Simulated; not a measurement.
LaNiC2:

```
La Ni C
1.0
     3.99680    0.00000    0.00000
     0.00000    2.26940    3.05973
     0.00000   -2.26940    3.05973
La Ni C
1 1 2
Direct
  0.00000 0.00054 0.00054
  0.50000 0.61158 0.61158
  0.50000 0.15180 0.45108
  0.50000 0.45108 0.15180
```

The cell is a database's computed one.

Below is the output of the program for this cell. Logs are shortened: lines on timing, memory, paths and dates and some standing lists are left out, and cuts for length are marked.

```text
Warning: RAYON_NUM_THREADS=2 ignored (pool sized by the plan → 2); use --threads N
Engine: dft, x86_64-unknown-linux-gnu
Pseudopotentials: kind: paw
Pseudopotential: La, paw, valence charge 11, recommended cutoff 420 eV (normal), La.paw
Pseudopotential: Ni, paw, valence charge 18, recommended cutoff 420 eV (normal), Ni.paw
Pseudopotential: C, paw, valence charge 4, recommended cutoff 420 eV (normal), C.paw
Functional definition: PBE
  parameter kappa = 0.804
  parameter beta = 0.06672455060314922
  exchange = pbe_x(kappa = kappa, mu = beta*pi^2/3)
  correlation = pbe_c(beta = beta)
Crystal: 4 atoms, lattice volume = 55.506 Å³
Basis set: ecut = 420 eV, 1109 PW (Γ), exchange–correlation on 54×54×54 points (8 copies of the dense FFT grid, shifted against one another)
Bands: 23, of which v1, the nominal top of the filled ones, is band 19 counted from 1 (18 counted from 0)
Symmetry: 4 space group operations
Space group: Amm2 (ITA 38), of the structure as read, at distance tolerance 3.8e-5 Å
Magnetic group: BNS 38.187 (UNI 285), of the structure as read, at distance tolerance 3.8e-5 Å
k-points: 64 of 343 (time reversal used)
Non-local potential: La, projectors of the file, l = 0: 3, l = 1: 2, l = 2: 2, l = 3: 3
Non-local potential: Ni, projectors of the file, l = 0: 3, l = 1: 2, l = 2: 3, l = 3: 1
Non-local potential: C, projectors of the file, l = 0: 2, l = 1: 2, l = 2: 1
PAW form: soft (Blöchl's): semilocal exchange-correlation on the pseudo side does not see the compensation charge
PAW one-centre angular grid: La, 590 points (default); XC on 64 Gauss nodes
PAW one-centre angular grid: Ni, 590 points (default); XC on 64 Gauss nodes
PAW one-centre angular grid: C, 110 points (default); XC on 64 Gauss nodes
Initial density: superposition of atomic densities (chi_scale 0.1, normalization cell, long waves kept (reshape's long-wave potential 0.00 eV rms))
Starting moments: Σ|m| = 1 μB on 1 of 4 sites
Initial wavefunctions: pseudopotential atomic-orbital guess
Functional: x = pbe(κ = 0.804, μ = 0.2195149727645171), c = pbe(β = 0.06672455060314922)
SCF iter   1: F=—  HF=-12594.780729 eV  |F-HF|=—  |Δ(HF+E_count)|=         —  Δρ=1.20e-1 (↑1.20e-1 ↓4.93e-2)  dr2=1.23e1  dr2_m=7.98e-1  M=0.273 μB ∫|m|=0.433 μB  β_m=0.30  ethr=3.10e-3  ⟨swp⟩=4.7  Hψ=11094  notcnv=0
Mixer restart at iter 1: flushing history
[... 30 lines left out ...]
Magnetization: 0.0006 μB (18.5003 up, 18.4997 down)
Absolute magnetization: 0.0006 μB (∫|ρ↑−ρ↓|, with the PAW one-centre terms)
Spin contamination: 0.0000 ħ² per cell (⟨S²⟩ above its minimum at these occupations)
Per-site moments (μB) at R_I (Å): [(0.0001056405258183683, 1.1554026693572625), (0.0001340354843961737, 0.8123968862961206), (1.3929797307128751e-5, 0.5603217040177236), (1.3929797307127711e-5, 0.5603217040177236)]
Free energy (F): -12592.715911 eV
Harris-Foulkes:  -12592.715911 eV  (|F-HF|=1.35e-10)
Internal energy: -12592.714874 eV  (E = F + TS)
E sigma→0 (E₀):  -12592.715392 eV
Entropy (-TS):   -0.001037 eV (-0.259 meV/atom)
Fermi energy:    13.823172 eV
--- Per-component energies (eV) ---
  E_band       = -346.559135
  E_kinetic    = 652.823620
  E_local      = -5275.677482  (includes V_loc(G=0)·N_el)
  E_nonlocal   = 783.131794
  E_hartree    = 2234.615075
  E_xc         = -321.416241
  E_vxc        = -377.583311  (∫ρ·V_xc dr)
  E_paw        = -7242.467848  (= ΣΔE_a)
  E_vpaw       = -598.483282  (= ΣTr[D̂ρ^β])
  E_aug_tail   = 0.000490  (compensation charges beyond the density's cutoff)
  E_ewald      = -3423.724282
  E_smearing   = -0.001037  (= −TS)
  E_closure    = 0.000000  (closes the sum)
  Σ components = -12592.715911   (vs F -12592.715911, Δ=0.00e0)
--- Forces (eV/Å), atoms counted from 1 ---
  atom   1  La     0.00000000     0.00000000    -0.00410751
  atom   2  Ni     0.00000000     0.00000000     0.03014132
  atom   3  C      0.00000000    -0.11290897    -0.01301737
  atom   4  C      0.00000000     0.11290897    -0.01301737
  max |Σ_I F_I| component: 9.26e-7 eV/Å
--- Stress (GPa, compression-positive) ---
        0.649435       0.000000       0.000000
        0.000000       2.585678       0.000000
        0.000000       0.000000       1.319048
  P = ⅓ Tr σ = 1.5181 GPa (15.181 kbar)
--- Band table (eV; the first three rows and the last of 128) ---
  k-point 0 ↑: bands = ["-90.0609", "-50.5748", "-50.5669", "-50.2305", "-18.6979", "-2.4582", "-2.3323", "-2.2350", "-1.4192", "5.9060", "7.5842", "8.8169", "9.9277", "10.5607", "11.2062", "11.5338", "12.1045", "12.7934", "14.1263", "14.2851", "14.6807", "15.7799", "16.1624"]
  k-point 1 ↑: bands = ["-90.0609", "-50.5748", "-50.5669", "-50.2304", "-18.6846", "-2.6553", "-2.4324", "-2.2119", "-1.1875", "5.7348", "7.6636", "9.0530", "9.6849", "10.7140", "11.2454", "11.5357", "11.7306", "12.5894", "14.1205", "14.6617", "14.7224", "15.8468", "16.1675"]
  k-point 2 ↑: bands = ["-90.0609", "-50.5749", "-50.5670", "-50.2304", "-18.6544", "-3.1395", "-2.3733", "-2.1981", "-0.8525", "5.3924", "7.9204", "9.1975", "9.3836", "10.9660", "11.0549", "11.2916", "11.6027", "12.4403", "14.0397", "14.6756", "15.3006", "15.9520", "16.1644"]
  k-point 63 ↓: bands = ["-90.0607", "-50.5749", "-50.5672", "-50.2304", "-18.5397", "-2.9628", "-2.8501", "-2.5912", "-1.1355", "5.5682", "7.2326", "8.9257", "9.3837", "10.5949", "11.1161", "11.6185", "11.7315", "12.2624", "13.7175", "15.4410", "15.9595", "16.0294", "16.0552"]
```

Q: What input gives this log?

A: Single point with PBE, collinear spin, ferromagnetic start. The files as run (others can give the same):

input.yaml
```yaml
crystal:
  lattice:
    - [3.99680262, 0.0, 0.0]
    - [0.0, 2.26940313, 3.0597332]
    - [0.0, -2.26940313, 3.0597332]
  atoms:
    - { symbol: La, position: [0.0, 0.00053969, 0.00053969] }
    - { symbol: Ni, position: [0.5, 0.61157844, 0.61157844], spin: 1.0 }
    - { symbol: C, position: [0.5, 0.15180245, 0.45107842] }
    - { symbol: C, position: [0.5, 0.45107842, 0.15180245] }
hamiltonian:
  xc: pbe
  pseudopotentials: { kind: paw }
magnetization:
  spin_polarized: true
kpoints:
  mp_grid: { grid: [7, 7, 7] }
scf:
  occupations: { method: gaussian, width: 0.021 }
output:
  forces: true
  stress: true
  eigenvalues: true
```

Potentials or basis: built-in PAW.
The run is started by
```console
$ dft run input.yaml --threads 2 --pin off --max-ram 5632MiB --backend cpu --events-out ev --progress --plain --runs-dir out
```

Caveat: the starting moments weren't kept.

Cost: the PBE single point behind this (4 atoms in its input) took 23 s (wall time) on 2 threads of Intel Xeon Platinum 8259CL (Skylake/Cascade Lake), with a peak memory of 0.54 GiB. The host was shared, and the program was a development build.
